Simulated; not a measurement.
# Cu3Pd (P4/mmm): a series of runs

Aim: see how the results for Cu3Pd move with the level of theory and the settings. Levels: PBEsol, LDA. Tasks: phonons, elastic constants, single point, equation of state.

Program: an electronic-structure code. These are calculated values, not measurements. Logs are shortened: lines on timing, memory, paths and dates and some standing lists are left out, and cuts for length are marked.

## 1. The structure

It takes space group P4/mmm (No. 123, tetragonal). Conventional cell: a = 3.697 Å, b = 3.697 Å, c = 3.659 Å, α = 90.00°, β = 90.00°, γ = 90.00°. Pd (site symmetry 4/mmm) has 12 Cu at 2.60 to 2.61 Å as nearest neighbours. Around Cu (site symmetry 4/mmm) lie 8 Cu at 2.60 Å and 4 Pd at 2.61 Å. Around Cu (site symmetry mmm) lie 4 Pd at 2.60 Å and 8 Cu at 2.60 to 2.61 Å.

## 2. Phonons, PBEsol

input.yaml

```yaml
crystal:
  lattice:
    - [3.697, 0.0, 0.0]
    - [0.0, 3.697, 0.0]
    - [0.0, 0.0, 3.659]
  atoms:
    - { symbol: Pd, position: [0.0, 0.0, 0.0] }
    - { symbol: Cu, position: [0.5, 0.5, 0.0] }
    - { symbol: Cu, position: [0.5, 0.0, 0.5] }
    - { symbol: Cu, position: [0.0, 0.5, 0.5] }
hamiltonian:
  xc: pbesol
  pseudopotentials: { kind: paw }
kpoints:
  mp_grid: { grid: [6, 6, 6] }
scf:
  occupations: { method: fermi_dirac, width: 0.05 }
phonons:
  method: dfpt
```

Potentials or basis: built-in PAW.

The run is started by

```bash
dft run input.yaml --threads 2 --pin off --max-ram 5632MiB --backend cpu --events-out ev --progress --plain --runs-dir out
```

Standard output:

```text
Warning: RAYON_NUM_THREADS=2 ignored (pool sized by the plan → 2); use --threads N
zone centre: on kpoints.mp_grid the ground state, and the responses unless they are solved on pairs of k-points, stand on 64 of the mesh's 216 k-points, reduced under 8 symmetry operations, with k and −k counted as one. Each operation leaves every solved displacement unchanged or reverses it
Engine: dft, aarch64-unknown-linux-gnu
Pseudopotentials: kind: paw
Pseudopotential: Pd, paw, valence charge 18, recommended cutoff 420 eV (normal), Pd.paw
Pseudopotential: Cu, paw, valence charge 19, recommended cutoff 420 eV (normal), Cu.paw
Functional definition: PBEsol
  exchange = pbesol_x
  correlation = pbesol_c
Crystal: 4 atoms, lattice volume = 50.011 Å³
Basis set: ecut = 420 eV, 981 PW (Γ), exchange–correlation on 50×50×50 points (8 copies of the dense FFT grid, shifted against one another)
Bands: 45, of which v1, the nominal top of the filled ones, is band 38 counted from 1 (37 counted from 0)
Symmetry: 16 space group operations
k-points: 64 of 216 (irreducible under 8 space group operations)
Non-local potential: Pd, projectors of the file, l = 0: 2, l = 1: 2, l = 2: 2, l = 3: 1
Non-local potential: Cu, projectors of the file, l = 0: 3, l = 1: 2, l = 2: 3, l = 3: 1
PAW form: soft (Blöchl's): semilocal exchange-correlation on the pseudo side does not see the compensation charge
PAW frozen core: Pd, regenerated for the run's functional, and the local potential with it (the file was generated under x = pbe(κ = 0.804, μ = 0.2195149727645171), c = pbe(β = 0.06672455060314922))
PAW frozen core: Cu, regenerated for the run's functional, and the local potential with it (the file was generated under x = pbe(κ = 0.804, μ = 0.2195149727645171), c = pbe(β = 0.06672455060314922))
PAW one-centre angular grid: Pd, 590 points (default); XC on 64 Gauss nodes
PAW one-centre angular grid: Cu, 590 points (default); XC on 64 Gauss nodes
Initial density: superposition of atomic densities (neutral atoms: chi_scale 0, normalization atom), corrected by the library's trained network
Initial wavefunctions: pseudopotential atomic-orbital guess
Functional: x = pbesol(κ = 0.804, μ = 0.12345679012345678), c = pbesol(β = 0.046)
SCF iter   1: F=—  HF=-26673.369598 eV  |F-HF|=—  |Δ(HF+E_count)|=         —  Δρ=1.93e-2  dr2=1.03e-1  ethr=1.77e-3  ⟨swp⟩=6.3  Hψ=10244  notcnv=0  defer=3
preconditioner: auto → Kerker (q_TF=auto, 2.919 Å⁻¹)  [metal: Δε(μ)=0.082 eV  Ē_g=9.681 eV  σ=0.050 eV  W_gap=0.39  n_scr=18 (ndim 8)  ℏωp=34.4 eV  f_vac=0.000  D(μ)=1.45/eV (n_scr^D=6)]
SCF iter   2: F=—  HF=-26673.348053 eV  |F-HF|=—  |Δ(HF+E_count)|=   2.15e-2  Δρ=3.01e-3  dr2=3.49e-3  ethr=1.38e-4  ⟨swp⟩=2.0  Hψ=4888  notcnv=0  defer=122
SCF iter   3: F=—  HF=-26673.346696 eV  |F-HF|=—  |Δ(HF+E_count)|=   1.36e-3  Δρ=2.32e-3  dr2=1.99e-3  ethr=4.66e-6  ⟨swp⟩=2.4  Hψ=4641  notcnv=0  defer=122
SCF iter   4: F=—  HF=-26673.346061 eV  |F-HF|=—  |Δ(HF+E_count)|=   6.35e-4  Δρ=3.12e-4  dr2=5.77e-5  ethr=2.65e-6  ⟨swp⟩=2.2  Hψ=3540  notcnv=0  defer=122
SCF iter   5: F=—  HF=-26673.346114 eV  |F-HF|=—  |Δ(HF+E_count)|=   5.32e-5  Δρ=1.35e-4  dr2=1.03e-5  ethr=7.69e-8  ⟨swp⟩=2.0  Hψ=4116  notcnv=0  defer=122
SCF iter   6: F=—  HF=-26673.346117 eV  |F-HF|=—  |Δ(HF+E_count)|=   2.63e-6  Δρ=4.74e-5  dr2=1.20e-6  ethr=1.38e-8  ⟨swp⟩=2.4  Hψ=4477  notcnv=0  defer=122
SCF iter   7: F=—  HF=-26673.346114 eV  |F-HF|=—  |Δ(HF+E_count)|=   2.79e-6  Δρ=3.83e-5  dr2=6.04e-7  ethr=1.60e-9  ⟨swp⟩=2.0  Hψ=4964  notcnv=0  defer=122
SCF iter   8: F=—  HF=-26673.346114 eV  |F-HF|=—  |Δ(HF+E_count)|=   1.33e-7  Δρ=1.25e-5  dr2=9.43e-8  ethr=8.05e-10  ⟨swp⟩=2.0  Hψ=3934  notcnv=0  defer=122
SCF iter   9: F=—  HF=-26673.346114 eV  |F-HF|=—  |Δ(HF+E_count)|=   2.00e-8  Δρ=2.22e-6  dr2=3.83e-9  ethr=1.26e-10  ⟨swp⟩=2.5  Hψ=4259  notcnv=0  defer=122
SCF iter  10: F=—  HF=-26673.346114 eV  |F-HF|=—  |Δ(HF+E_count)|=   1.09e-9  Δρ=1.08e-6  dr2=6.60e-10  ethr=5.10e-12  ⟨swp⟩=2.0  Hψ=4059  notcnv=0  defer=122
SCF iter  11: F=—  HF=-26673.346114 eV  |F-HF|=—  |Δ(HF+E_count)|=  1.46e-10  Δρ=3.68e-7  dr2=5.13e-11  ethr=1.00e-12  ⟨swp⟩=2.1  Hψ=4019  notcnv=0  defer=122
SCF iter  12: F=-26673.346114 eV  HF=-26673.346114 eV  |F-HF|=1.09e-11  |Δ(HF+E_count)|=  2.18e-11  Δρ=9.43e-8  dr2=2.92e-12  ethr=1.00e-12  ⟨swp⟩=8.8  Hψ=14398  notcnv=0
SCF 1 converged in 12 iterations: F = -26673.346114 eV  dr2 = 2.92e-12
DFPT response loops at Γ: preconditioner auto → Kerker (q_TF=auto, 2.919 Å⁻¹) (partly filled bands, converged f_vac=0.000); β = 1.00, the filter's whole step (`scf.mixing.beta` (0.50) is not read by the response loops under this deck's `scf.mixing.preconditioner`; to damp them name `kerker` or `kerker_dos`, under which they read `scf.mixing.beta`, and type it under 1.00, their step now; both keys bind the ground state too); Broyden in place of MSR1
SCF converged after 12 iterations
Free energy (F): -26673.346114 eV
Harris-Foulkes:  -26673.346114 eV  (|F-HF|=1.09e-11)
Internal energy: -26673.333311 eV  (E = F + TS)
E sigma→0 (E₀):  -26673.339712 eV
Entropy (-TS):   -0.012803 eV (-3.201 meV/atom)
Fermi energy:    17.392780 eV
--- Per-component energies (eV) ---
  E_band       = -1197.626681
  E_kinetic    = 1414.885815
  E_local      = -13994.872826  (includes V_loc(G=0)·N_el)
  E_nonlocal   = 1397.281158
  E_hartree    = 6113.070524
  E_xc         = -434.702128
  E_vxc        = -557.268607  (∫ρ·V_xc dr)
  E_paw        = -8567.030319  (= ΣΔE_a)
  E_vpaw       = -1683.794104  (= ΣTr[D̂ρ^β])
  E_aug_tail   = 0.000956  (compensation charges beyond the density's cutoff)
  E_ewald      = -12602.887620
  E_core_change = 0.921131  (= ΣΔE_core)
  E_smearing   = -0.012803  (= −TS)
  E_closure    = 0.000000  (closes the sum)
  Σ components = -26673.346114   (vs F -26673.346114, Δ=0.00e0)
--- Band table (eV; the first three rows and the last of 64) ---
  k-point 0: bands = ["-94.4440", "-94.4257", "-94.4205", "-66.7175", "-52.0117", "-51.9992", "-51.9992", "-51.9454", "-51.9454", "-51.9338", "-51.9290", "-51.9283", "-51.9283", "-32.4728", "-32.4728", "-32.4708", "8.7046", "12.2500", "12.2560", "12.9942", "13.0001", "13.0001", "13.1089", "14.7190", "14.7190", "14.7759", "15.6174", "15.6645", "16.1317", "16.2375", "16.2527", "16.2527", "16.5951", "16.6046", "16.9928", "17.0429", "17.0429", "19.3726", "19.3726", "19.5862", "25.6169", "25.6585", "25.9026", "29.4399", "29.4399"]
  k-point 1: bands = ["-94.4437", "-94.4260", "-94.4205", "-66.7175", "-52.0090", "-51.9970", "-51.9970", "-51.9474", "-51.9474", "-51.9339", "-51.9318", "-51.9285", "-51.9285", "-32.4730", "-32.4728", "-32.4728", "9.0462", "12.3825", "12.4110", "13.0941", "13.1135", "13.1135", "13.2105", "14.6619", "14.8069", "14.8069", "15.5715", "15.6519", "15.8727", "15.8727", "16.0420", "16.2377", "16.4226", "16.4949", "16.5621", "16.5621", "16.9859", "18.1423", "20.3515", "20.3515", "25.5982", "25.6724", "27.9628", "28.8836", "28.9780"]
  k-point 2: bands = ["-94.4429", "-94.4268", "-94.4205", "-66.7174", "-52.0030", "-51.9918", "-51.9918", "-51.9523", "-51.9523", "-51.9381", "-51.9341", "-51.9288", "-51.9288", "-32.4774", "-32.4729", "-32.4729", "10.0195", "12.3715", "12.7904", "13.3585", "13.4487", "13.4487", "13.5252", "14.3686", "14.9838", "14.9838", "15.0758", "15.0758", "15.3401", "15.6985", "15.7638", "15.8063", "16.0025", "16.0025", "16.2381", "16.3099", "16.3888", "16.9733", "22.2404", "22.2404", "25.4493", "25.8467", "26.8767", "26.8767", "27.9517"]
  k-point 63: bands = ["-94.4425", "-94.4239", "-94.4239", "-66.7169", "-52.0378", "-51.9738", "-51.9738", "-51.9665", "-51.9611", "-51.9575", "-51.9200", "-51.9200", "-51.9132", "-32.4781", "-32.4781", "-32.4771", "12.1014", "12.1014", "12.1067", "13.1249", "14.4858", "14.5586", "14.6697", "14.6697", "14.7120", "14.7534", "14.8005", "14.8005", "16.1235", "16.1235", "16.1356", "16.5359", "16.5392", "16.5455", "16.5455", "16.6648", "16.7070", "17.2088", "17.2088", "17.2255", "22.2839", "22.3290", "22.3290", "22.9941", "36.8974"]
--- Phonons (Γ-DFPT): 7 representative perturbations + reference, on 64 of 216 k-points (Σ response iterations 28) ---
  k mesh reduced under 8 symmetry operations, with k and −k counted as one. Each operation leaves every solved displacement unchanged or reverses it
  ASR residual: 8.529e-5 → 0.000e0 eV/Å²; symmetrization residual: 2.280e-5 eV/Å²
  ASR residual per site (eV/Å²): 8.53e-5 4.22e-5 5.00e-5 5.00e-5
  Γ frequencies (cm⁻¹): 0.00 0.00 0.00 144.50 144.50 147.63 174.33 174.33 176.32 234.69 234.69 236.80
  non-analytic LO–TO correction: not included (Born effective charges unavailable; polar crystals: no LO–TO splitting at Γ)
```

Wall time 90 s (2 threads of Arm Neoverse V1, shared host); peak memory 0.73 GiB.

What came out:

| Quantity | Value |
| --- | --- |
| Free energy | -26673.3461 eV |
| Band gap on the k mesh | none (metal or under the smearing width) |
| Highest phonon frequency at Γ | 237 cm⁻¹ |

Levels at points of the mesh, in eV from the Fermi level:
```tsv
k point	band 36	band 37	band 38	band 39	band 40	band 41
(0.00, 0.00, 0.00)	-0.35	-0.35	1.98	1.98	2.19	8.22
(0.00, 0.00, -0.50)	-1.18	-1.15	-0.43	6.98	6.98	7.19
(0.00, -0.50, 0.00)	-1.14	-1.13	-0.37	6.90	7.08	7.10
(0.00, -0.50, -0.50)	-1.55	0.08	0.08	1.16	1.27	9.27
(-0.50, 0.00, 0.00)	-1.14	-1.13	-0.37	6.90	7.08	7.10
(-0.50, 0.00, -0.50)	-1.55	0.08	0.08	1.16	1.27	9.27
(-0.50, -0.50, 0.00)	-1.58	0.03	0.03	1.09	1.22	9.41
(-0.50, -0.50, -0.50)	-0.73	-0.69	-0.18	-0.18	-0.17	4.89
```

Phonon frequencies in cm⁻¹ (negative: imaginary):
```tsv
q point	frequencies
(0.000, 0.000, 0.000)	0 0 0 144 144 148 174 174 176 235 235 237
```

Caveat: the PAW data sets come from PBE, with cores solved anew for the run's functional, which leaves a small shift of forces and pressure.

## 3. Elastic constants, PBEsol

input.yaml, as its differences from that of step 2:

```diff
@@ -17,3 +17,7 @@
   occupations: { method: fermi_dirac, width: 0.05 }
-phonons:
-  method: dfpt
+output:
+  forces: true
+  stress: true
+elastic:
+  mode: clamped_ion
+  stencil: two_point
```

Potentials or basis: built-in PAW.

The run is started by

```bash
dft run input.yaml --threads 2 --pin off --max-ram 5632MiB --backend cpu --events-out ev --progress --plain --runs-dir out
```

Standard output:

```text
Warning: RAYON_NUM_THREADS=2 ignored (pool sized by the plan → 2); use --threads N
[... 7 set-up lines as earlier in the session ...]
Crystal: 4 atoms, lattice volume = 50.011 Å³
Basis set: ecut = 420 eV, 981 PW (Γ), exchange–correlation on 50×50×50 points (8 copies of the dense FFT grid, shifted against one another)
Bands: 45, of which v1, the nominal top of the filled ones, is band 38 counted from 1 (37 counted from 0)
[... 1 set-up line as earlier in the session ...]
Space group: P4/mmm (ITA 123), of the structure as read, at distance tolerance 3.7e-5 Å
k-points: 40 of 216
[... 10 set-up lines as earlier in the session ...]
SCF iter   1: F=—  HF=-26673.369628 eV  |F-HF|=—  |Δ(HF+E_count)|=         —  Δρ=1.93e-2  dr2=1.03e-1  ethr=1.77e-3  ⟨swp⟩=6.3  Hψ=6493  notcnv=0  defer=2
preconditioner: auto → Kerker (q_TF=auto, 2.919 Å⁻¹)  [metal: Δε(μ)=0.082 eV  Ē_g=9.681 eV  σ=0.050 eV  W_gap=0.39  n_scr=18 (ndim 8)  ℏωp=34.4 eV  f_vac=0.000  D(μ)=1.45/eV (n_scr^D=6)]
SCF iter   2: F=—  HF=-26673.348040 eV  |F-HF|=—  |Δ(HF+E_count)|=   2.16e-2  Δρ=3.01e-3  dr2=3.51e-3  ethr=1.38e-4  ⟨swp⟩=2.0  Hψ=3073  notcnv=0  defer=74
SCF iter   3: F=—  HF=-26673.346686 eV  |F-HF|=—  |Δ(HF+E_count)|=   1.35e-3  Δρ=2.31e-3  dr2=1.98e-3  ethr=4.67e-6  ⟨swp⟩=2.4  Hψ=2901  notcnv=0  defer=74
SCF iter   4: F=—  HF=-26673.346052 eV  |F-HF|=—  |Δ(HF+E_count)|=   6.34e-4  Δρ=3.13e-4  dr2=5.78e-5  ethr=2.65e-6  ⟨swp⟩=2.3  Hψ=2236  notcnv=0  defer=74
SCF iter   5: F=—  HF=-26673.346111 eV  |F-HF|=—  |Δ(HF+E_count)|=   5.95e-5  Δρ=1.35e-4  dr2=1.03e-5  ethr=7.70e-8  ⟨swp⟩=2.0  Hψ=2579  notcnv=0  defer=74
SCF iter   6: F=—  HF=-26673.346117 eV  |F-HF|=—  |Δ(HF+E_count)|=   6.03e-6  Δρ=4.90e-5  dr2=1.24e-6  ethr=1.38e-8  ⟨swp⟩=2.4  Hψ=2778  notcnv=0  defer=74
SCF iter   7: F=—  HF=-26673.346114 eV  |F-HF|=—  |Δ(HF+E_count)|=   3.03e-6  Δρ=4.01e-5  dr2=6.48e-7  ethr=1.66e-9  ⟨swp⟩=2.0  Hψ=3127  notcnv=0  defer=74
SCF iter   8: F=—  HF=-26673.346114 eV  |F-HF|=—  |Δ(HF+E_count)|=   1.45e-7  Δρ=1.20e-5  dr2=9.22e-8  ethr=8.64e-10  ⟨swp⟩=2.0  Hψ=2451  notcnv=0  defer=74
SCF iter   9: F=—  HF=-26673.346114 eV  |F-HF|=—  |Δ(HF+E_count)|=   1.95e-8  Δρ=2.17e-6  dr2=3.66e-9  ethr=1.23e-10  ⟨swp⟩=2.4  Hψ=2602  notcnv=0  defer=74
SCF iter  10: F=—  HF=-26673.346114 eV  |F-HF|=—  |Δ(HF+E_count)|=   1.05e-9  Δρ=1.08e-6  dr2=6.48e-10  ethr=4.88e-12  ⟨swp⟩=2.0  Hψ=2540  notcnv=0  defer=74
SCF iter  11: F=—  HF=-26673.346114 eV  |F-HF|=—  |Δ(HF+E_count)|=  1.42e-10  Δρ=3.69e-7  dr2=5.12e-11  ethr=8.64e-13 (applied; sched 1.00e-12)  ⟨swp⟩=2.0  Hψ=2562  notcnv=0  defer=74
[... 141 lines left out ...]
  Σ components = -26673.346114   (vs F -26673.346114, Δ=0.00e0)
--- Forces (eV/Å), atoms counted from 1 ---
  atom   1  Pd     0.00000000    -0.00000000     0.00000000
  atom   2  Cu    -0.00000000     0.00000000     0.00000000
  atom   3  Cu     0.00000000     0.00000000     0.00000000
  atom   4  Cu     0.00000000     0.00000000     0.00000000
  max |Σ_I F_I| component: 2.21e-28 eV/Å
--- Stress (GPa, compression-positive) ---
       -4.471327       0.000000       0.000000
        0.000000      -4.471327       0.000000
        0.000000       0.000000      -3.812087
  P = ⅓ Tr σ = -4.2516 GPa (-42.516 kbar)
--- Band table (eV; the first three rows and the last of 40) ---
  k-point 0: bands = ["-94.4440", "-94.4257", "-94.4205", "-66.7175", "-52.0117", "-51.9992", "-51.9992", "-51.9454", "-51.9454", "-51.9338", "-51.9290", "-51.9283", "-51.9283", "-32.4728", "-32.4728", "-32.4708", "8.7046", "12.2500", "12.2560", "12.9942", "13.0001", "13.0001", "13.1089", "14.7190", "14.7190", "14.7759", "15.6174", "15.6645", "16.1317", "16.2375", "16.2527", "16.2527", "16.5951", "16.6046", "16.9928", "17.0429", "17.0429", "19.3726", "19.3726", "19.5862", "25.6169", "25.6585", "25.9026", "29.4399", "29.4399"]
  k-point 1: bands = ["-94.4437", "-94.4260", "-94.4205", "-66.7175", "-52.0090", "-51.9970", "-51.9970", "-51.9474", "-51.9474", "-51.9339", "-51.9318", "-51.9285", "-51.9285", "-32.4730", "-32.4728", "-32.4728", "9.0462", "12.3825", "12.4110", "13.0941", "13.1135", "13.1135", "13.2105", "14.6619", "14.8069", "14.8069", "15.5715", "15.6519", "15.8727", "15.8727", "16.0420", "16.2377", "16.4226", "16.4949", "16.5621", "16.5621", "16.9859", "18.1423", "20.3515", "20.3515", "25.5982", "25.6724", "27.9628", "28.8836", "28.9780"]
  k-point 2: bands = ["-94.4429", "-94.4268", "-94.4205", "-66.7174", "-52.0030", "-51.9918", "-51.9918", "-51.9523", "-51.9523", "-51.9381", "-51.9341", "-51.9288", "-51.9288", "-32.4774", "-32.4729", "-32.4729", "10.0195", "12.3715", "12.7904", "13.3585", "13.4487", "13.4487", "13.5252", "14.3686", "14.9838", "14.9838", "15.0758", "15.0758", "15.3401", "15.6985", "15.7638", "15.8063", "16.0025", "16.0025", "16.2381", "16.3099", "16.3888", "16.9733", "22.2404", "22.2404", "25.4493", "25.8467", "26.8767", "26.8767", "27.9517"]
  k-point 39: bands = ["-94.4424", "-94.4239", "-94.4239", "-66.7169", "-52.0378", "-51.9738", "-51.9738", "-51.9665", "-51.9611", "-51.9575", "-51.9200", "-51.9200", "-51.9132", "-32.4781", "-32.4781", "-32.4771", "12.1014", "12.1014", "12.1067", "13.1249", "14.4858", "14.5586", "14.6697", "14.6697", "14.7120", "14.7534", "14.8005", "14.8005", "16.1235", "16.1235", "16.1356", "16.5359", "16.5392", "16.5455", "16.5455", "16.6648", "16.7070", "17.2088", "17.2088", "17.2255", "22.2839", "22.3290", "22.3290", "22.9941", "36.8974"]
--- Elastic constants: 4 strain directions × 2 members + reference (group order 16) ---
  dense FFT box of the reference and of every strained cell: 25×25×25
  strains applied: 11, 33, 23, 12; error gains: componentwise 1.00 (the most a stress slope's error grows in a printed constant), spectral 1.41 (1 for all six strains in a standard setting)
  C = ∂σ_k/∂η_j (tension-positive GPa; Voigt order 11 22 33 23 13 12):
       198.859    128.922    135.244      0.000      0.000     -0.000
       128.922    198.859    135.244      0.000      0.000     -0.000
       135.472    135.472    200.499      0.000      0.000     -0.000
         0.000      0.000      0.000     71.805      0.000      0.000
         0.000      0.000      0.000      0.000     71.805      0.000
        -0.000     -0.000      0.000      0.000      0.000     63.121
  reference stress σ⁰ (GPa):      4.471      4.471      3.812     -0.000     -0.000     -0.000
  C* (energy form; C + prestress term) asymmetry max|C*_kj − C*_jk| = 4.312e-1 GPa — a small one proves nothing (zero by symmetry where the batch's group is 432, −43m or m−3m); a large one is finite-difference/SCF noise where every solve meets its electron count
  moduli (Voigt/Reuss/Hill, GPa): K = 155.28/155.20/155.24   G = 54.58/47.92/51.25   E = 138.52   ν = 0.351
  mechanically stable: yes (min eigenvalue of sym C = 62.41 GPa)
  strain η (Voigt 11):  stress-route row diagonal C_11 = 198.86 GPa, energy-path curvature d²(F+E_count+ΔE)/dδ²/Ω₀ = 198.19 GPa
         δ    σ_11 (GPa)             F (eV)   n_scf  n_hpsi   n_pw
    -2.000e-3       4.0702      -26673.3487813      12   62992    992
     2.000e-3       4.8656      -26673.3431893       8   48374    996
  strain η (Voigt 33):  stress-route row diagonal C_33 = 200.50 GPa, energy-path curvature d²(F+E_count+ΔE)/dδ²/Ω₀ = 201.00 GPa
         δ    σ_33 (GPa)             F (eV)   n_scf  n_hpsi   n_pw
    -2.000e-3       3.4074      -26673.3483530      12   39404    996
     2.000e-3       4.2094      -26673.3436045       8   30582    997
  strain η (Voigt 23):  stress-route row diagonal C_44 = 71.81 GPa, energy-path curvature d²(F+E_count+ΔE)/dδ²/Ω₀ = 70.47 GPa
         δ    σ_23 (GPa)             F (eV)   n_scf  n_hpsi   n_pw
    -2.000e-3      -0.1436      -26673.3460660       9   66961    996
     2.000e-3       0.1436      -26673.3460660      10   63201    996
  strain η (Voigt 12):  stress-route row diagonal C_66 = 63.12 GPa, energy-path curvature d²(F+E_count+ΔE)/dδ²/Ω₀ = 61.72 GPa
         δ    σ_12 (GPa)             F (eV)   n_scf  n_hpsi   n_pw
    -2.000e-3      -0.1262      -26673.3460806       9   43394    996
     2.000e-3       0.1262      -26673.3460806       9   39041    996
```

elastic.tsv:

```text
# convention: tension-positive GPa; Voigt order 11 22 33 23 13 12; engineering shear strains; stresses and constants hold the Pulay correction, whose part of sigma0, of c and of each member's stress the lines and columns named pulay_correction_..._gpa give (of c_energy it is that of c and, on the columns of strains 1 to 3, that of sigma0; of a layer's constants it is that of c in the plane, times a tenth of its plane spacing in ang); where a line pulay_correction_withheld stands none holds it
[... 15 lines left out ...]
6	-3.8360181922e-31	-1.9396663629e-30	0.0000000000e0	0.0000000000e0	0.0000000000e0	6.3121476889e1	-3.8360181922e-31	-1.9396663629e-30	0.0000000000e0	0.0000000000e0	0.0000000000e0	6.3121476889e1	7.3255096598e-34	1.4272809202e-33	0.0000000000e0	0.0000000000e0	0.0000000000e0	-5.9431594991e-2
```

elastic_members.tsv:

```text
[... 32 lines left out ...]
5	2.0000000000e-3	4.4703309188e0	4.4703309188e0	3.8124335387e0	-0.0000000000e0	-0.0000000000e0	1.2624295513e-1	-2.6673346081e4	-2.6673339685e4	9	39041	996	nan	nan	0.0000000000e0	-9.2576219414e-2	-9.2576219414e-2	-9.2801943376e-2	-0.0000000000e0	-0.0000000000e0	-1.1886276251e-4	-2.6934171390e-5	0.0000000000e0
```

It took 45 s on 2 threads of Arm Neoverse V1, shared host; peak memory 0.45 GiB.

What came out:

```yaml
Free_energy: -26673.3461 eV
Pressure: -4.3 GPa
Band_gap_on_the_k_mesh: none (metal or under the smearing width)
Voigt_bulk_modulus: 155 GPa
```

Elastic tensor in Voigt notation (GPa, ions clamped, in the Cartesian axes of the cell as first typed):
```
199 129 135   0   0   0
129 199 135   0   0   0
135 135 200   0   0   0
  0   0   0  72   0   0
  0   0   0   0  72   0
  0   0   0   0   0  63
```

Caveat: the cell is more than 3 GPa from zero pressure, which shifts response properties; elastic constants of metals need much finer meshes, so these are rough; the PAW data sets come from PBE, with cores solved anew for the run's functional, which leaves a small shift of forces and pressure.

[end of part 1 of 2]
